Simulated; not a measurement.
Ag₃SI, space group Pm-3m, a comparison of functionals at one structure

With the program, Python API.

The cells in order, each with its output:

In [1]:
```python
import csv

import dft as az
```

In [2]:
```python
lattice = az.Lattice.of(
    [4.89, 0.0, 0.0],
    [0.0, 4.89, 0.0],
    [0.0, 0.0, 4.89],
)
sites = [
    ('Ag', [0.5, 0.5, 0.0]),
    ('Ag', [0.0, 0.5, 0.5]),
    ('Ag', [0.5, 0.0, 0.5]),
    ('S', [0.5, 0.5, 0.5]),
    ('I', [0.0, 0.0, 0.0]),
]
xtal = az.Crystal(lattice=lattice)
for symbol, position in sites:
    xtal = xtal.atom(symbol, position)
```

In [3]:
```python
calc = (
    xtal.calculation()
    .occupations('fixed')
    .kpoints(4, 4, 4, center='gamma')
    .pseudopotentials('paw')
    .basis(450)
    .band_table()
)

rows = []
for value in ['blyp', 'lda', 'pbesol']:
    rep = calc.functional(value).run(threads=1, backend='cpu').report
    rows.append((value, rep['free_energy_ev'] / len(rep['lattice']['sites']), rep['n_iterations'], rep['gap_by_band_count_ev'], rep['n_kpoints']))
```

In [4]:
```python
with open('xc.csv', 'w', newline='') as handle:
    writer = csv.writer(handle)
    writer.writerow(['functional', 'F/atom (eV)', 'iterations', 'gap by band count (eV)', 'k-points'])
    writer.writerows([round(v, 5) if isinstance(v, float) else v for v in row] for row in rows)
print(open('xc.csv').read())
```
```text
functional,F/atom (eV),iterations,gap by band count (eV),k-points
blyp,-6250.92946,7,0.80966,10
lda,-6119.89457,7,0.60579,10
pbesol,-6176.77426,7,0.67881,10
```

Semilocal gaps usually lie well under measured ones. The structure is a deposited one; some such entries were measured under pressure or heat, so a shift against it needn't be the functional's error alone. Gaps and levels are Kohn-Sham values on a finite set of k-points, without spin-orbit coupling. Total energies of different functionals can't be compared; pressures, moments and gaps at this one structure can. It ran for 11 s on 1 thread of Arm Neoverse V2 (shared host), peak memory 0.43 GiB.

(Lines on the test bed's own set-up are left out of the output.)
